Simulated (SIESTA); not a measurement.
Runs of SIESTA 5.4.2 on InAgSe2. It takes space group I-42d (No. 122, tetragonal). The conventional cell has a = 6.090 Å, b = 6.090 Å, c = 11.670 Å, α = 90.00°, β = 90.00°, γ = 90.00°. In (site symmetry -4) has 4 Se at 2.60 Å as nearest neighbours. Ag (site symmetry -4) is surrounded by 4 Se at 2.60 Å. Around Se (site symmetry 2) lie 2 In at 2.60 Å and 2 Ag at 2.60 Å. 

```tsv
task	level	potentials or basis	cell	k mesh	broadening (eV)	window from (eV)	window to (eV)	energy points	k mesh for the DOS	energy shift	other keys	gap on the mesh (eV)	pressure (GPa)	largest force (eV/Å)
single point	PBE	PseudoDojo 0.4 standard (PBE files), DZP (energy shift 0.002 Ry; radii capped at 9.5 bohr)	atoms moved at random, drawn with an rms of 0.05 Å	6 × 6 × 6	-	-	-	-	-	0.002 Ry	-	0.07	5.8	0.96
density of states	PBE-libxc	SPMS 1.0 (PBE files) or PseudoDojo by element, DZ (energy shift 0.02 Ry)	as given	6 × 6 × 6	0.05 eV	-25 eV	15 eV	301	9 × 9 × 9	0.02 Ry	-	(b)	-1.0	0.10
single point	PBE	PseudoDojo 0.4 standard (PBE files), DZP (energy shift 0.002 Ry; radii capped at 9.5 bohr)	as given	6 × 6 × 6	-	-	-	-	-	0.002 Ry	-	none	5.5	0.08
relaxation of the atoms	OLYP	SG15 1.2 (PBE files) or PseudoDojo by element, DZP (energy shift 0.002 Ry; radii capped at 9.5 bohr)	atoms relaxed	4 × 4 × 4	-	-	-	-	-	0.002 Ry	-	(a)	6.6	-
Berry-phase polarisation	BLYP+D4	PseudoDojo 0.4 standard (PBE files), DZ (energy shift 0.002 Ry; radii capped at 9.5 bohr)	atoms moved at random, drawn with an rms of 0.1 Å	6 × 6 × 6, shifted	-	-	-	-	-	0.002 Ry	kshift = 0.5	0.58	5.1	1.89
electrostatic potential	PBEGcGxLO	PseudoDojo 0.4 standard (PBE files), SZP (energy shift 0.002 Ry; radii capped at 9.5 bohr)	as given	6 × 6 × 6	-	-	-	-	-	0.002 Ry	-	(c)	2.7	0.13
```

Alike in all rows: no spin polarisation; smearing fermi-dirac 0.05 eV; grid cutoff 800 Ry.

Q: Fill in the values left out.

A: (a) 0.30; (b) 0.25; (c) 0.17.

Caveats: the basis of atomic orbitals isn't converged, which shifts pressures, moduli and gaps; semicore shells carry a single zeta, which can move pressures by several GPa and volumes by a few percent (some runs); spin-orbit coupling is left out, which moves the levels of the heavy elements (some runs); the cell's inner coordinates are idealised or old, which leaves forces on the atoms (some runs); the potentials were made for another functional, which shifts forces and pressure (some runs); the basis has no polarisation orbitals (some runs); the valence orbitals were made in a potential fitted to the semicore shell under them, which widens gaps by tenths of an eV or more (some runs).

A k mesh can miss the band edges, and the runs leave out spin-orbit coupling on Ag, In, Se.

A gap of «none» marks a metal or a gap under the smearing width.

The runs don't all hold the same shells in valence.

Time and hardware: 6 timed runs behind this (inputs of 8 atoms) needed 58 s to 6.8 min of wall time each (median 3.1 min), on one thread of Arm Neoverse V1. For example: PBE single point (2 runs), 3.4 to 3.9 min each; OLYP relaxation, 6.8 min. Each time covers all that its run computed. The hosts were shared, so the times are rough.
